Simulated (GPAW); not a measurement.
Runs of GPAW 26.7.0 on SnS2 (Berndtite-2T). Symmetry: P-3m1, No. 164, trigonal system. The conventional cell has a = 3.639 Å, b = 3.639 Å, c = 5.868 Å, α = 90.00°, β = 90.00°, γ = 120.00°. Sn (site symmetry -3m) has 6 S at 2.56 Å as nearest neighbours. S (site symmetry 3m) has 3 Sn at 2.56 Å as nearest neighbours. 

```csv
task,level,potentials or basis,spin,cell,k mesh,cutoff (eV),maxiter,optimizer,fmax,max steps,band path,mesh quality,gap on the mesh (eV),pressure (GPa),relaxed volume (Å³/atom),largest force (eV/Å)
relaxation of cell and atoms,revPBE+D3(BJ),"the program's PAW data sets (release 1.2.1) made for this functional, pw",off,relaxed,6 × 6 × 3,600,150,BFGS,0.01 eV/Å,60,-,not flagged,1.25,0.0,21.73,-
band structure,LDA,"the program's PAW data sets (release 1.2.1) made for this functional, pw","SOC, no magnetisation",as given,6 × 6 × 3,600,150,-,-,-,"GMKGALHA,LM,KH",not flagged,1.24,-1.0,-,(b)
single point,HSE03,"GPAW PAW data sets (gpaw-data 1.2.1), pw",off,as given,4 × 4 × 2,450,60,-,-,-,-,coarse,(a),-,-,0.27
relaxation of cell and atoms,PBEint,"PAW data sets generated in the run's folder for this functional, pw",off,relaxed,6 × 6 × 3,600,150,BFGS,0.02 eV/Å,40,-,not flagged,1.56,0.0,26.56,0.01
band structure,BEEF-vdW,"GPAW PAW data sets (gpaw-data 1.2.1), pw","SOC, no magnetisation",as given,6 × 6 × 3,600,150,-,-,-,"GMKGALHA,LM,KH",not flagged,1.57,-,-,0.27
band structure,PW91,"PAW data sets generated in the run's folder for this functional, pw","SOC, no magnetisation",as given,6 × 6 × 3,600,150,-,-,-,"GMKGALHA,LM,KH",not flagged,1.41,4.0,-,0.20
single point,PBEsol0,"GPAW PAW data sets (gpaw-data 1.2.1), pw",off,as given,4 × 4 × 2,450,60,-,-,-,-,coarse,3.03,-,-,0.39
relaxation of cell and atoms,revPBE+D4,"the program's PAW data sets (release 1.2.1) made for this functional, pw",off,relaxed,6 × 6 × 3,600,150,BFGS,0.01 eV/Å,100,-,not flagged,1.26,0.0,21.76,-
relaxation of cell and atoms,OLYP,"PAW data sets generated in the run's folder for this functional, pw",off,relaxed,6 × 6 × 3,600,150,BFGS,0.05 eV/Å,60,-,not flagged,1.82,0.2,30.99,0.01
relaxation of cell and atoms,M06-L+D3,"GPAW PAW data sets (gpaw-data 1.2.1), pw",off,relaxed,6 × 6 × 3,600,150,FIRE,0.02 eV/Å,40,-,not flagged,1.82,0.0,22.64,0.01
band structure,optB88-vdW,"GPAW PAW data sets (gpaw-data 1.2.1), pw","SOC, no magnetisation",as given,6 × 6 × 3,600,150,-,-,-,"GMKGALHA,LM,KH",not flagged,1.39,-,-,0.47
```

Alike in all rows: smearing fermi-dirac 0.05 eV.

Estimate the missing entries.

(a) 2.41; (b) 0.06.

Caveats: some runs use coarse meshes; spin-orbit coupling is left out, which moves the levels of the heavy elements (some runs); the real-space grid changes only in steps as the cell moves (some runs); an odd mesh through Γ misses points on the zone boundary, where band edges often lie (some runs); the PAW data sets were made with another functional, which shifts forces and pressure a little (some runs); spin-orbit coupling was added after a scalar SCF, so levels and gaps hold it while energy, forces, pressure and moments don't (some runs); this program's spin-orbit splittings come out too wide for heavy elements (some runs); exact exchange converges slowly with the k mesh, and this mesh is small (some runs).

A k mesh can miss the band edges, and rows without SOC leave out spin-orbit coupling on Sn.

Runs at the PBE level aren't shown here.

Cost: 11 timed runs behind this (inputs of 3 atoms) needed 38 s to 29 min of wall time each (median 2.7 min), on one thread of AMD EPYC 9R14 (Zen 4) or Intel Xeon Platinum 8488C (Sapphire Rapids). For example: optB88-vdW band structure, 38 s; BEEF-vdW band structure, 61 s; revPBE+D3(BJ) cell relaxation, 1.8 min; OLYP cell relaxation, 3.3 min; PBEsol0 single point, 23 min; HSE03 single point, 29 min. Each time covers all that its run computed. The hosts were shared with other jobs, which can slow a run.
